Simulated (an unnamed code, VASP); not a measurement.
# CaZn5: VASP beside the unnamed code, part 2 of 2

Aim: how closely do two programs agree when they are given the same cell, functional and k mesh? The cell is taken from a series of runs on this material, whose earlier steps may have relaxed, scaled, displaced or heated it; both programs get it as it stands.

VASP 6.6.1 and the unnamed code.

So far: The structure; the unnamed code: relaxation of cell and atoms, r2SCAN; VASP: relaxation of cell and atoms, r2SCAN.

### 4. Comparison

Known differences besides the potentials themselves: VASP keeps PBE cores, the unnamed code makes them for the functional; the cutoff is 500 eV in the unnamed code and 550 eV in VASP; the unnamed code adds a Pulay correction to the stress that steers its cell, VASP none; in our runs with r2SCAN, forces from VASP's data set Ca_sv part from the unnamed code's all-electron ones, so neither program is the reference here. Total energies have different zeros and are not compared.

Compared:

```csv
quantity,unnamed code,VASP,difference
volume (Å³),102.22,102.77,-0.54 %
"edge a after relaxation, in the typed setting (Å)",5.335,5.348,-0.26 %
"edge c after relaxation, in the typed setting (Å)",4.147,4.149,-0.03 %
```

### 5. VASP: relaxation of cell and atoms, r2SCAN with rVV10

The relaxed volume is the usual yardstick between codes: in a stiff, nearly cubic crystal its relative difference is about their pressure difference at one cell divided by the bulk modulus.

Input file INCAR:

```
SYSTEM = CaZn5
PREC = Accurate
ENCUT = 550
EDIFF = 1E-07
NELM = 120
ISMEAR = 0
SIGMA = 0.1
LREAL = .FALSE.
ALGO = Normal
METAGGA = R2SCAN
LUSE_VDW = .TRUE.
IVDW_NL = 2
BPARAM = 11.95
CPARAM = 0.0093
LASPH = .TRUE.
NBANDS = 43
LORBIT = 11
LWAVE = .FALSE.
LCHARG = .FALSE.
ISIF = 3
IBRION = 2
NSW = 80
EDIFFG = -0.005
GGA_COMPAT = .FALSE.
NELMIN = 4
LMIXTAU = .TRUE.
KPAR = 2
```

Input file POSCAR:

```
CaZn5
1.0
    5.3070170000      0.0000000000      0.0000000000
   -2.6535080000      4.5960110000      0.0000000000
    0.0000000000      0.0000000000      4.1944530000
Ca Zn
1 5
Direct
    0.0000000000      0.0000000000      0.0000000000
    0.5000000000      0.0000000000      0.5000000000
    0.5000000000      0.5000000000      0.5000000000
    1.0000000000      0.5000000000      0.5000000000
    0.3333333333      0.6666666667      0.0000000000
    0.6666666667      0.3333333333      0.0000000000
```

Input file KPOINTS:

```
Automatic mesh
0
Gamma
6 6 8
0 0 0
```

PAW data sets: Ca_sv and Zn (PBE family, release 64).

The run is started by

```bash
$ mpirun -np 2 vasp_std
```

Numbers of over 12 decimals in the logs are rounded to 6 here.

Log:

```text
[banner, memory and clock lines left out]
running    2 mpi-ranks, on    1 nodes
[...]
|                                                                             |
|               ----> ADVICE to this user running VASP <----                  |
|                                                                             |
|     You have switched on vdW-DFT.                                           |
|     This routine was written and supplied by Jiri Klimes. We recommend      |
|     that you carefully read and cite the following publications:            |
|       J. Klimes, D.R. Bowler, A. Michelides                                 |
|          J. Phys.: Cond Matt. 22 022201 (2010)                              |
|       J. Klimes, D.R. Bowler, A. Michelides                                 |
|          Phys. Rev. B. 83, 195131 (2011)                                    |
|     and references therein.                                                 |
|                                                                             |

[...]
Total rVV10 correction in eV:      1.9960943    73.2964771
Total rVV10 correction in eV:      1.9960943    73.2964771
DAV:  12    -0.511044543820E+02   -0.62159E-02   -0.18891E-02  3078   0.952E-01    0.838E-02
Total rVV10 correction in eV:      1.9961687    73.2964771
Total rVV10 correction in eV:      1.9961687    73.2964771
DAV:  13    -0.511029066304E+02    0.15478E-02   -0.35662E-03  3318   0.431E-01    0.107E-01
Total rVV10 correction in eV:      1.9962940    73.2964771
Total rVV10 correction in eV:      1.9962940    73.2964771
DAV:  14    -0.511047350309E+02   -0.18284E-02   -0.12393E-03  3185   0.285E-01    0.569E-02
Total rVV10 correction in eV:      1.9964400    73.2964771
Total rVV10 correction in eV:      1.9964400    73.2964771
DAV:  15    -0.511052486918E+02   -0.51366E-03   -0.15832E-03  3122   0.309E-01    0.173E-02
[...]
Total rVV10 correction in eV:      1.9876886    73.2964734
   4 F= -.51114287E+02 E0= -.51110357E+02  d E =-.893337E-02
[... from here on, the cycles between the ionic steps are left out ...]
   5 F= -.51114254E+02 E0= -.51110303E+02  d E =-.890031E-02
   6 F= -.51115211E+02 E0= -.51111169E+02  d E =-.956553E-03
   7 F= -.51115237E+02 E0= -.51111109E+02  d E =-.982894E-03
[...]
reached required accuracy - stopping structural energy minimisation
```

Parts of OUTCAR (step 5):

```text
  Total        0.0106029      0.0106029      0.0224865      0.0000000      0.0000000      0.0000000
  in kB        0.1674359      0.1674359      0.3550952      0.0000000      0.0000000      0.0000000
  external PRESSURE =       0.2299890 kB  Pullay stress =       0.0000000 kB

 POSITION                                       TOTAL-FORCE (eV/Angst)
 -----------------------------------------------------------------------------------
      0.00000      0.00000      0.00000        -0.000000      0.000000      0.000000
      2.66093      0.00000      2.06823        -0.000000      0.000000      0.000000
      1.33047      2.30444      2.06823        -0.000000      0.000000      0.000000
     -1.33047      2.30444      2.06823        -0.000000      0.000000      0.000000
      0.00000      3.07258      0.00000         0.000000     -0.000000      0.000000
      2.66093      1.53629      0.00000        -0.000000      0.000000      0.000000
 -----------------------------------------------------------------------------------
    total drift:                               -0.000000      0.000000      0.000000

  FREE ENERGIE OF THE ION-ELECTRON SYSTEM (eV)
  ---------------------------------------------------
  free  energy   TOTEN  =       -51.1152369237 eV

  energy  without entropy=      -51.1069820092  energy(sigma->0) =      -51.11110947

[... 2 parts as in an earlier step ...]

[... 2 further parts left out ...]
[key lines of the parts left out:]
E-fermi :   3.0272
```

### 6. The unnamed code: relaxation of cell and atoms, r2SCAN with rVV10

The same cell, functional, mesh and smearing now go to the unnamed code, which takes its cutoff from its data sets.

The cell is taken from a series of runs on this material, whose earlier steps may have relaxed, scaled, displaced or heated it; both programs get it as it stands.

Input file input.yaml:

```yaml
crystal:
  lattice:
    - [5.3070165992, 0.0, 0.0]
    - [-2.6535082996, 4.5960111932, 0.0]
    - [0.0, 0.0, 4.19445313]
  atoms:
    - { symbol: Ca, position: [0.0, 0.0, 0.0] }
    - { symbol: Zn, position: [0.5, 0.0, 0.5] }
    - { symbol: Zn, position: [0.5, 0.5, 0.5] }
    - { symbol: Zn, position: [0.0, 0.5, 0.5] }
    - { symbol: Zn, position: [0.33333333, 0.66666667, 0.0] }
    - { symbol: Zn, position: [0.66666667, 0.33333333, 0.0] }
kpoints:
  mp_grid: { grid: [6, 6, 8] }
hamiltonian:
  xc: r2scan
  dispersion: rvv10
scf:
  occupations: { method: gaussian, width: 0.1 }
output:
  forces: true
  stress: true
  eigenvalues: true
relax:
  adjacent_minimum: "off"
  f_tol: 0.005
  max_steps: 60
  cell: { stress_tol: 0.03 }
```

The run is started by

```bash
$ dft run input.yaml --threads 8 --pin off --max-ram 16384MiB --backend cpu --events-out ev --progress --plain --runs-dir out
```

Log:

```text
[...]
Crystal: 6 atoms, lattice volume = 102.307 Å³
Basis set: ecut = 500 eV, 2595 PW (Γ), exchange–correlation on 180×180×144 points (64 copies of the dense FFT grid, shifted against one another)
Bands: 42, of which v1, the nominal top of the filled ones, is band 35 counted from 1 (34 counted from 0)
Symmetry: 24 space group operations
[...]
k-points: 35 of 288
[...]
cell:  # Å, volume = 100.7077 Å³
    - [5.304805, 0.0, 0.0]
    - [-2.652402, 4.594096, 0.0]
    - [0.0, 0.0, 4.132314]
  atoms:
    - { symbol: Ca, position: [0, 0, 0.0] }
    - { symbol: Zn, position: [0.5, 0, 0.5] }
    - { symbol: Zn, position: [0.5, 0.5, 0.5] }
    - { symbol: Zn, position: [0.0, 0.5, 0.5] }
    - { symbol: Zn, position: [0.333333, 0.666667, 0.0] }
    - { symbol: Zn, position: [0.666667, 0.333333, 0.0] }
[key lines of the parts left out:]
SCF converged after 8 iterations
Free energy (F): -18445.337683 eV
Fermi energy:    10.294894 eV
P = ⅓ Tr σ = -0.0046 GPa (-0.046 kbar)
```

It took 18 s on 8 threads of Arm Neoverse V2, shared host; peak memory 0.99 GiB.

### 7. Differences

Both answers:

```csv
quantity,unnamed code,VASP,difference
volume (Å³),100.71,101.46,-0.74 %
"edge a after relaxation, in the typed setting (Å)",5.305,5.322,-0.32 %
"edge c after relaxation, in the typed setting (Å)",4.132,4.136,-0.10 %
```

### 8. Outcome

| Property | Result |
| --- | --- |
| difference in volume (relaxation of cell and atoms, r2SCAN) | -0.54 % |
| difference in volume (relaxation of cell and atoms, r2SCAN with rVV10) | -0.74 % |

In words: The difference in volume is -0.74 % (relaxation of cell and atoms, r2SCAN with rVV10), within the 1.2 % picked in this series as the mark of a large difference, as far as the stopping tolerances let one tell. Such differences can come from data sets, numerical settings and the points named under the comparisons, not from the functional's error against experiment.

[Lines on the potential files, build, host, timing and source positions are cut from VASP's logs without a mark.]

[Logs are printed without paths, hosts, clocks, repeated set-up lines and the standing remarks that a program may print on its own settings, such as how far it seeks lower states.]

[Hosts, paths, dates, database ids (printed as entryN), source tags and the programs' standing remarks are cut or masked in the printed files.]

[VASP runs that did not converge can be left out without a line of their own.]
